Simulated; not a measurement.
Input and command of a plane-wave DFT calculation:

```yaml
crystal:
  lattice:
    - [2.83203, 0.0, 0.0]
    - [0.0, 4.22417, 0.0]
    - [0.0, 0.0, 4.71247]
  atoms:
    - { symbol: Al, position: [0.0, 0.7251, 0.0] }
    - { symbol: Al, position: [0.5, 0.2749, 0.5] }
    - { symbol: H, position: [0.0, 0.8002, 0.4834] }
    - { symbol: H, position: [0.5, 0.1998, 0.9834] }
    - { symbol: O, position: [0.0, 0.5013, 0.656] }
    - { symbol: O, position: [0.5, 0.4987, 0.156] }
    - { symbol: O, position: [0.0, 0.0008, 0.353] }
    - { symbol: O, position: [0.5, 0.9992, 0.853] }
basis:
  ecutwfc: 420
kpoints:
  mp_grid: { grid: [6, 4, 4] }
hamiltonian:
  xc: pbe
  dispersion: d3bj
scf:
  occupations: { method: gaussian, width: 0.1 }
output:
  forces: true
  stress: true
  eigenvalues: true
```

```bash
dft run input.yaml --threads 2 --pin off --max-ram 5120MiB --backend cpu --events-out ev --progress --plain --runs-dir out
```

Processor: Intel(R) Xeon(R) Platinum 8259CL CPU @ 2.50GHz (Skylake/Cascade Lake), 2 threads, on a host shared with other jobs.

**Question.** How long does it run, and how much memory does it take?

**Answer.** About 2.7 s on 2 threads of Intel(R) Xeon(R) Platinum 8259CL CPU @ 2.50GHz (Skylake/Cascade Lake), on a shared host, peak memory 0.42 GiB. It solves 24 bands at 36 k points (the mesh reduced by the symmetry that the task leaves, which can be less than the crystal's) with about 1113 plane waves, in 6 SCF iterations.
